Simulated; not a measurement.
**How the functional moves the response of LiCl (Fm-3m) (r²SCAN, PBEsol and LDA)**

```
CELL_PARAMETERS angstrom
0.00000 2.55620 2.55620
2.55620 0.00000 2.55620
2.55620 2.55620 0.00000
ATOMIC_POSITIONS crystal
Li 0.00000 0.00000 0.00000
Cl 0.50000 0.50000 0.50000
```

This cell (16.70 Å³ an atom) was relaxed by PAW under r²SCAN, and each functional gets its own cell relaxed so. Quantity: harmonic phonons by finite displacements (no LO-TO term; negative means unstable), on a 2×2×2 q mesh.

Runs: (1) r²SCAN, all-electron LAPW, scalar-relativistic; k mesh 8×8×8, fixed occupations, basis error target 0.5 meV/atom. (2) PBEsol, all-electron LAPW, scalar-relativistic; k mesh 8×8×8, fixed occupations, basis error target 1 meV/atom. (3) LDA, all-electron LAPW, scalar-relativistic; k mesh 8×8×8, fixed occupations, basis error target 1 meV/atom.

Under r²SCAN: highest mode = 402 cm⁻¹, lowest at L = 115 cm⁻¹, lowest at X = 133 cm⁻¹, highest at Γ = 193 cm⁻¹.

Question: Which way does PBEsol move the volume, and by how much?

Answer: a = 5.063 Å, 16.22 Å³ an atom: 2.9 % smaller.

Question: What does PBEsol give for these quantities?

Answer: 

```tsv
quantity	r²SCAN	PBEsol	change
highest mode	402 cm⁻¹	404 cm⁻¹	under 1 %
lowest at L	115 cm⁻¹	116 cm⁻¹	under 1 %
lowest at X	133 cm⁻¹	125 cm⁻¹	-6 %
highest at Γ	193 cm⁻¹	206 cm⁻¹	+7 %
```

Question: Which way does LDA move the volume, and by how much?

Answer: a = 4.964 Å, 15.29 Å³ an atom: 8.5 % smaller.

Question: What does LDA give for these quantities?

Answer: 

| quantity | r²SCAN | LDA | change |
| --- | --- | --- | --- |
| highest mode | 402 cm⁻¹ | 418 cm⁻¹ | +4 % |
| lowest at L | 115 cm⁻¹ | 127 cm⁻¹ | +10 % |
| lowest at X | 133 cm⁻¹ | 128 cm⁻¹ | -3 % |
| highest at Γ | 193 cm⁻¹ | 229 cm⁻¹ | +19 % |

Wall time of the runs, where recorded: PBEsol phonon run, 44 s on 2 threads of Intel Xeon Platinum 8259CL (Skylake/Cascade Lake); r2SCAN phonon run, 49 s on 2 threads of Intel Xeon Platinum 8488C (Sapphire Rapids); LDA phonon run, 51 s on 2 threads of Arm Neoverse V1. Launch command: `dft run input.yaml --threads 2 --pin off --max-ram 5120MiB --backend cpu --events-out ev --progress --plain --runs-dir out`. This isn't a like-for-like benchmark. The hosts were shared, so the times are rough. The program was a development build.
